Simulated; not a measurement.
## AlGaP₂ (P-4m2), one atom moved along a line

Theory: DFT PBE, scalar-relativistic, plane waves, PAW. The runs took a 420 eV cutoff, a Γ-centred 8×8×6 mesh and Gaussian smearing (0.05 eV). No spin polarisation. Energies are free energies at this smearing, counted from the undisturbed cell; pressure is positive in compression.

The undisturbed cell (relaxed at this level; it needn't be the usual structure):

```yaml
crystal:
  lattice:
    - [3.89608, 0.00000, 0.00000]
    - [0.00000, 3.89608, 0.00000]
    - [0.00000, 0.00000, 5.50200]
  atoms:
    - { symbol: Al, position: [0.50000, 0.50000, 0.50000] }
    - { symbol: Ga, position: [0.00000, 0.00000, 0.00000] }
    - { symbol: P, position: [0.00000, 0.50000, 0.25116] }
    - { symbol: P, position: [0.50000, 0.00000, 0.74884] }
```

Atom 3 (P) is moved by x along the Cartesian unit vector (-0.502, -0.502, 0.705); the cell and all other atoms stay fixed.

```tsv
x (Å)	ΔE (meV/cell)	force along x on the moved atoms (eV/Å)	pressure (GPa)	gap on the mesh (eV)
-0.6000	2168.1	7.87	7.0	0.66
-0.4000	914.7	4.78	2.8	0.96
-0.2000	220.9	?	?	1.29
0.0000	0.0	0.00	0.0	1.67
0.2000	219.3	-2.22	0.9	1.05
0.4000	905.2	?	?	0.51
0.6000	2140.3	-7.74	7.5	0.09
```

**Question.** Give the withheld values.

**Answer.** force along x on the moved atoms (eV/Å) at x (Å) = -0.2000: 2.24; pressure (GPa) at x (Å) = -0.2000: 0.6; force along x on the moved atoms (eV/Å) at x (Å) = 0.4000: -4.71; pressure (GPa) at x (Å) = 0.4000: 3.3.

Cost: 7 runs of about 3.5 core-minutes in all, on Arm Neoverse V2 (shared hosts).